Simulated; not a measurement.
Computed with DFT PBE, scalar-relativistic, plane waves, PAW. Settings: cutoff 420 eV, Γ-centred meshes spaced at most about 0.3 Å⁻¹, and about 0.25 Å⁻¹ or finer for metals (2π included), Gaussian smearing. No spin polarisation.

These are static total energies at zero pressure.

Two forms of BiSe2 were relaxed alike.

A. Space group P4/mmm (No. 123), tetragonal, a = 4.683 Å, c = 3.944 Å. Around Bi lie 8 Se at 3.06 Å; around Se lie 4 Bi at 3.06 Å and 4 Se at 3.31 Å.

B. Space group C2/m (No. 12), monoclinic, a = 16.861 Å, b = 4.233 Å, c = 12.646 Å, β = 127.3°. Around Bi on its first site lie 1 Se at 2.74 Å and 4 Se at 2.97–3.02 Å; around Bi on its second site lie 1 Se at 2.73 Å and 4 Se at 2.98–2.99 Å; Se on its first site has 1 Se at 2.40 Å and 2 Bi at 3.02 Å; Se on its second site is surrounded by 1 Se at 2.39 Å and 2 Bi at 2.98 Å; Se on its third site has 1 Bi at 2.74 Å and 2 Bi at 2.97 Å; 1 more site not described.

**Question.** Which is lower in energy, and by how much?

**Answer.** B is lower, by 0.35 eV/atom. A has space group P4/mmm (No. 123), 28.8 Å³/atom and no gap on its mesh; B has space group C2/m (No. 12), 29.9 Å³/atom and a gap of 0.75 eV. Counting Se atoms around Bi (those within 1.25 times the shortest such distance or 1.15 times the sum of covalent radii; a plus sign parts nearer from farther groups; a slash parts the counts of unlike sites), A has Bi 8 and B has Bi 1+4/5. B holds Se–Se pairs (shortest 2.39 Å); in A the shortest Se–Se distance is 3.31 Å. Origin: A, invented; B, reached from a Materials Project cell. Shaken at random and relaxed again, B came back.

Weakly bound directions are ill-defined at this level, which has no dispersion term (C2/m), and this can change margins and order among such cells. Spin–orbit coupling, which can matter for Bi, is left out. Kohn–Sham gaps at this level usually fall short of measured ones. The missing spin–orbit coupling can work the other way here. In P4/mmm an odd number of electrons in the primitive cell allows no gap without spin; a larger cell or a magnetic state could open one. Cells without such a test can be saddle points.
